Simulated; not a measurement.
Runs of the program on BaO. It takes space group Fm-3m (No. 225, cubic). Conventional cell: a = 5.500 Å, b = 5.500 Å, c = 5.500 Å, α = 90.00°, β = 90.00°, γ = 90.00°. Around Ba (site symmetry m-3m) lie 6 O at 2.75 Å. Around O (site symmetry m-3m) lie 6 Ba at 2.75 Å.

```csv
task,level,spin,cell,k mesh,smearing,points for each segment of the path,atoms under strain,gap on the mesh (eV),pressure (GPa),relaxed volume (Å³/atom)
relaxation of cell and atoms,RPBE+D4,off,relaxed,8 × 8 × 8,fermi-dirac 0.05 eV,-,-,2.22,0.0,(b)
band structure,RPBE,off,as given,8 × 8 × 8,fermi-dirac 0.05 eV,14,-,(c),5.5,-
band structure,PBE,"SOC, no magnetisation",as given,6 × 6 × 6,fermi-dirac 0.05 eV,14,-,1.93,3.0,-
band structure,PBE,off,as given,8 × 8 × 8,fermi-dirac 0.05 eV,14,-,1.97,3.0,-
band structure,PBEsol,"SOC, no magnetisation",as given,6 × 6 × 6,fermi-dirac 0.05 eV,14,-,1.82,-0.4,-
relaxation of cell and atoms,revPBE+D3(BJ),off,relaxed,8 × 8 × 8,fermi-dirac 0.05 eV,-,-,(a),0.0,21.26
single point,PBE,off,as given,8 × 8 × 8,gaussian 0.029 eV,-,-,1.97,3.0,-
single point,PBE,off,as given,8 × 8 × 8,gaussian 0.012 eV,-,-,1.97,3.0,-
elastic constants,LDA,off,as given,6 × 6 × 6,fixed,-,relaxed,1.83,-2.9,-
band structure,PBEsol,off,as given,8 × 8 × 8,fermi-dirac 0.05 eV,14,-,1.86,-0.4,-
relaxation of cell and atoms,BLYP,off,relaxed,8 × 8 × 8,fermi-dirac 0.05 eV,-,-,2.34,0.0,22.53
relaxation of cell and atoms,revPBE,off,relaxed,8 × 8 × 8,fermi-dirac 0.05 eV,-,-,2.26,0.0,22.21
```

Alike in all rows: potentials or basis built-in PAW; cutoff (eV) 420.

Fill in the values left out.

(a) 2.13; (b) 21.64; (c) 2.09.

Caveats: spin-orbit coupling is left out, which moves the levels of the heavy elements (some runs); the PAW data sets come from PBE, with cores solved anew for the run's functional, which leaves a small shift of forces and pressure (some runs); the plane-wave basis is chosen anew once the cell has moved, so the energies of steps on either side of that aren't comparable (some runs).

A k mesh can miss the band edges, and rows without SOC leave out spin-orbit coupling on Ba.

Timing: 12 timed runs behind this (inputs of 2 atoms) took 0.3 to 8.1 s of wall time each (median 1.9 s), on 2 threads of various AMD EPYC, Arm Neoverse and Intel Xeon processors. For example: PBE single point (2 runs), 0.3 to 0.92 s each; RPBE band structure, 0.64 s; revPBE cell relaxation, 1.9 s; LDA elastic-constant run, 3.2 s; revPBE+D3(BJ) cell relaxation, 5.2 s; PBE band structure with spin-orbit coupling, 8.1 s. Launch command: `dft run input.yaml --threads 2 --pin off --max-ram 5632MiB --backend cpu --events-out ev --progress --plain --runs-dir out`. This isn't a like-for-like benchmark. The hosts were shared with other jobs. The program was a development build.
